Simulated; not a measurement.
6 insulators and semiconductors (one withheld from the table), relaxed with r2SCAN and computed, in order of their electronic dielectric constant. Computed values for non-magnetic cells; some structures come from databases, others from prototypes and may be hypothetical.

```json
{"solid": "RbSrCO3F (P-6m2)", "mean ε∞, r2SCAN": "2.3", "gap, r2SCAN (eV)": "4.77", "gap, HSE06 (eV)": "5.96", "gap, PBE0 (eV)": "6.72", "PBE0 − HSE06 (eV)": "+0.76"}
{"solid": "AgCl (NiAs type)", "mean ε∞, r2SCAN": "4.4", "gap, r2SCAN (eV)": "1.48", "gap, HSE06 (eV)": "2.39", "gap, PBE0 (eV)": "3.09", "PBE0 − HSE06 (eV)": "+0.70"}
{"solid": "BaO (CsCl type)", "mean ε∞, r2SCAN": "4.8", "gap, r2SCAN (eV)": "2.27", "gap, HSE06 (eV)": "3.17", "gap, PBE0 (eV)": "3.91", "PBE0 − HSE06 (eV)": "+0.74"}
{"solid": "SiC (P6_3mc, 4H)", "mean ε∞, r2SCAN": "6.6", "gap, r2SCAN (eV)": "2.60", "gap, HSE06 (eV)": "3.14", "gap, PBE0 (eV)": "3.87", "PBE0 − HSE06 (eV)": "+0.73"}
{"solid": "AlP (P6_3mc)", "mean ε∞, r2SCAN": "7.4", "gap, r2SCAN (eV)": "2.30", "gap, HSE06 (eV)": "2.67", "gap, PBE0 (eV)": "3.35", "PBE0 − HSE06 (eV)": "+0.68"}
```

**Question.** HfO₂ (P4_2/nmc) has a = 3.577 Å, c = 5.202 Å and an r2SCAN gap of 5.26 eV. Estimate its row.

**Answer.**
```csv
solid,"mean ε∞, r2SCAN","gap, r2SCAN (eV)","gap, HSE06 (eV)","gap, PBE0 (eV)",PBE0 − HSE06 (eV)
HfO2 (P4_2/nmc),4.7,5.26,6.37,7.13,+0.76
```

HSE06 opens the r2SCAN gap by 0.37 to 1.19 eV; the correlation with 1/ε∞ is 0.77, and six solids can't settle a trend.

Spin-orbit coupling is left out, which matters wherever the heavy atoms make up the band edges.

The meshes of the hybrids are coarse, so their gaps aren't converged to the digits shown.

For a response run the program warns that the ground state's bands aren't all converged, so ε∞ carries an extra error.

Time and hardware: 39 of the runs behind this (inputs of 2 to 8 atoms) needed 2.7 s to 4.6 min of wall time each (median 39 s), on 2 to 4 threads of various AMD EPYC and Intel Xeon processors (where recorded). Among them: PBE band structure (5 runs), 2.7 to 14 s each; PBE relaxation (5 runs), 5.3 to 64 s each; r2SCAN relaxation (5 runs), 9.7 to 99 s each; PBE0 single point (5 runs), 49 s to 4.3 min each. Each time covers all that its run computed. Some hosts were shared, so the times are rough. The program was a development build.
